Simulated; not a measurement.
CuPd: changes ranked by their effect on the pressure

```yaml
crystal:
  lattice:
    - [2.98042, 0.00000, 0.00000]
    - [0.00000, 2.98042, 0.00000]
    - [0.00000, 0.00000, 2.98042]
  atoms:
    - { symbol: Cu, position: [0.00000, 0.00000, 0.00000] }
    - { symbol: Pd, position: [0.50000, 0.50000, 0.50000] }
```

Atom numbers follow the list: Cu1, Pd2.

The cell is the one relaxed in the Materials Project (mp-1018029), not relaxed further here; entries there can be hypothetical.

Spin polarisation is left out, and whether a magnetic state lies lower isn't shown here.

All numbers below come from an electronic-structure code, DFT, PBEsol, all-electron LAPW, scalar-relativistic.

Settings: a Γ-centred 12×12×12 k mesh, Fermi–Dirac smearing of 0.08 eV, basis error target 0.25 meV/atom, no spin polarisation.

In this reference run the pressure is -3.4 GPa (positive in compression). Each change below is made alone, on the same k mesh, with fractional coordinates held unless an atom is moved; x, y and z are the Cartesian axes.

(1) One change shifts the pressure by 0.0 GPa. Which?
A. functional pbe
B. volume scaled by 1.025
C. volume scaled by 0.975
D. no relativity
E. functional r2scan
F. spin-orbit coupling on

Answers

(1) F. The others give: no relativity, +7.0 GPa; functional pbe, +9.0 GPa; volume scaled by 1.025, -3.9 GPa; functional r2scan, +3.2 GPa; volume scaled by 0.975, +4.5 GPa.

Cost: 7 timed runs behind this (inputs of 2 atoms) took 33 s to 7.4 min of wall time each (median 41 s), on one thread (processor not recorded). The program was a development build.
